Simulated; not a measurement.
CsO$_{2}$, DFT, PBEsol, all-electron PAW with datasets made for the crystal, scalar-relativistic, run on 1 thread of Arm Neoverse V1 on a shared host.

The cell comes from COD entry 1537129, which wasn't checked; take it as a given geometry. The listed cell was then made from it by scaling, straining or moving an atom.

Command: `dft run input.yaml --threads 1 --pin off --max-ram 4096MiB --backend cpu --events-out ev --progress --plain --runs-dir out`

```yaml
crystal:
  lattice:
    - [-2.19373, 2.19373, 3.675]
    - [2.19373, -2.19373, 3.675]
    - [2.19373, 2.19373, -3.675]
  atoms:
    - { symbol: Cs, position: [0.0, 0.0, 0.0] }
    - { symbol: O, position: [0.4189, 0.4189, 0.0] }
    - { symbol: O, position: [0.5811, 0.5811, 0.0] }
kpoints:
  mp_grid: { grid: [8, 8, 8] }
scf:
  occupations: { method: fermi_dirac, width: 0.03 }
hamiltonian:
  xc: pbesol
  pseudopotentials: { kind: all_electron, datasets: crystal }
output:
  forces: true
  stress: true
  eigenvalues: true
  efg: { contact_densities: true }
```

(1) How large is the problem that the program sets up?

(2) Estimate the wall time and the peak memory.

(3) And the same cell and mesh by frozen-core PAW, asked for forces, stress, eigenvalues, efg, on the same hardware?

## Answers

(1) 59 irreducible k-points, 4931 plane waves at Γ, 15 bands.

(2) 57 s of wall time for 11 SCF iterations, with a peak of 1.3 GiB. Times on shared machines scatter by tens of per cent.

(3) 6.5 s, peak memory 0.41 GiB.
